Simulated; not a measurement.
**Electron masses and the choice of a transistor channel**

Plane-wave DFT, PBEsol, scalar-relativistic PAW potentials, cutoff 420 eV, no spin-orbit coupling; no spin polarisation. Relaxed crystals whose conduction band edge is a single valley at Γ; masses by central differences along the Cartesian axes of the standard setting. A star marks a structure that wasn't matched here to a measured phase, so it may never have been made and needn't be stable; unstarred phases aren't always the most stable ones.

| crystal | gap (eV) | gap kind | m_x | m_y | m_z (mₑ) |
| --- | --- | --- | --- | --- | --- |
| SiS₂ (I-42d) | 2.90 | indirect | 0.595 | 0.595 | 0.369 |
| Al₂InN₃ (Cmc2_1)* | 2.25 | direct | 0.253 | 0.245 | 0.243 |
| ZnSe (F-43m) | 1.24 | direct | 0.0923 | 0.0923 | 0.0923 |
| AlGaAs₂ (R3m)* | 0.82 | direct | 0.0554 | 0.0554 | 0.0818 |
| GaN (P6_3mc) | 1.88 | direct | 0.173 | 0.173 | 0.156 |
| SnS₂ (I-42d)* | 1.74 | direct | 0.301 | 0.301 | 0.3 |

Problem. Take a film 7 nm thick, normal along z, current along x, at 300 K. Work out the injection velocity, the density-of-states capacitance and the confinement shift.

Solution. For a non-degenerate gas v_T = √(2k_BT/πm_x) = 5.38×10⁶ cm/s ÷ √(m_x/mₑ); one valley with both spins has C_Q = e²√(m_x m_y)/πħ² = 66.9 μF/cm² × √(m_x m_y)/mₑ; hard walls lift the first subband by ħ²π²/(2m_z t²) = 376 meV nm² ÷ (t² m_z/mₑ).
| crystal | v_T (10⁷ cm/s) | C_Q (μF/cm²) | shift (meV) |
| --- | --- | --- | --- |
| SiS₂ (I-42d) | 0.70 | 39.8 | 21 |
| Al₂InN₃ (Cmc2_1)* | 1.07 | 16.7 | 32 |
| ZnSe (F-43m) | 1.77 | 6.2 | 83 |
| AlGaAs₂ (R3m)* | 2.29 | 3.7 | 94 |
| GaN (P6_3mc) | 1.29 | 11.6 | 49 |
| SnS₂ (I-42d)* | 0.98 | 20.1 | 26 |

Problem. With a gate oxide of 1 nm equivalent thickness (3.45 μF/cm²), which gives the most current per gate overdrive in the ballistic limit?

Solution. The gate capacitance is the series value C_G = 1/(1/C_ox + 1/C_Q), and the current goes as C_G v_T: AlGaAs₂ (R3m)* 1.00, ZnSe (F-43m) 0.96, GaN (P6_3mc) 0.84, Al₂InN₃ (Cmc2_1)* 0.75, SnS₂ (I-42d)* 0.71, SiS₂ (I-42d) 0.54 (relative). For an isotropic mass C_G v_T peaks where C_Q = C_ox, at about 0.05 mₑ. This measure doesn't part those within 10 % of the top value: AlGaAs₂ (R3m)*, ZnSe (F-43m). C_Q is the degenerate value and v_T the non-degenerate one; at high drain bias only forward-going states fill, which halves C_Q, while degeneracy raises the velocity, so values within about 10 % of each other aren't ranked. Scattering and the charge centroid are left out, and so are side valleys, which confinement lifts less and can make the lowest. Where the shift is under 25 meV (SiS₂ (I-42d)) higher subbands (the second lies three shifts above the first) fill in part at 300 K, so C_Q is larger than given. Semilocal functionals give gaps too small and so, as a rule, masses too light.

Cost: about 23 core-minutes for the runs cited, on Intel Xeon Platinum 8259CL (Skylake/Cascade Lake), Intel Xeon Processor @ 2.50GHz (Skylake/Cascade Lake), Arm Neoverse V2 and other processors (shared hosts).